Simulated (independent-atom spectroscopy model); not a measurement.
# Te₂AuI: electron backscattering and penetration

Material: Te₂AuI, density 7.954 g/cm³ (from a cell in the Crystallography Open Database). Monte Carlo simulation with 6000 electron tracks, free-atom Dirac elastic cross sections and the Joy-Luo stopping power; no straggling, secondaries or channelling.

Beam tilt 70° from the normal.

```
beam (keV)  backscatter coefficient  mean exit energy / beam energy  depth holding 99 % of tracks (nm)  median deposition depth (nm)  radius holding 90 % of exits (nm)
         2                     0.63                            0.77                                 37                           7.2                                 22
         5                     0.64                            0.82                                130                            30                                 75
        25                     0.67                            0.86                               1600                           420                                840
```

Run: 0.79 s of CPU time on 1 thread of Intel(R) Xeon(R) Processor @ 2.60GHz (shared host), peak memory 0.87 GiB.
